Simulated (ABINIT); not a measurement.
Crystal: TaC.

```
CELL_PARAMETERS angstrom
0.00000 2.22300 2.22300
2.22300 0.00000 2.22300
2.22300 2.22300 0.00000
ATOMIC_POSITIONS crystal
Ta 0.00000 0.00000 0.00000
C 0.50000 0.50000 0.50000
```

Base run:

* Program: ABINIT 10.8.3 (patched build)
* Functional: PW91
* Potentials or basis: JTH PAW PBE v2.0
* Cutoff: 544 eV
* k mesh: 10 × 10 × 10
* Occupations: fermi-dirac, width 0.05 eV
* Spin: no spin polarisation

Its results: band gap on the k mesh none (metal or under the smearing width); pressure 6.6 GPa.

After a change of settings the same cell gave: band gap on the k mesh none (metal or under the smearing width); pressure 7.9 GPa. Which change was it?
A. functional from PW91 to LDA; potentials or basis from JTH PAW PBE v2.0 to PseudoDojo NC SR LDA v0.4.1 standard; cutoff from 544 eV to 1116 eV
B. functional from PW91 to BP86
C. functional from PW91 to WC; spin from no spin polarisation to spin-orbit coupling, no magnetisation
D. functional from PW91 to BLYP; spin from no spin polarisation to spin-orbit coupling, no magnetisation

B.

Caveats: the PAW data sets were made with another functional, which shifts forces and pressure a little; spin-orbit coupling is left out, which moves the levels of the heavy elements.

Runs at the PBE level aren't shown here.

Time and hardware: 11 timed runs behind this (inputs of 2 atoms) took 39 s to 3.7 min of wall time each (median 94 s), on one thread of Arm Neoverse V1. For example: BP86 band structure, 39 s; LDA band structure, 95 s; BLYP band structure with spin-orbit coupling, 2.7 min; WC band structure with spin-orbit coupling, 3.7 min. This isn't a like-for-like benchmark. The hosts were shared with other jobs.
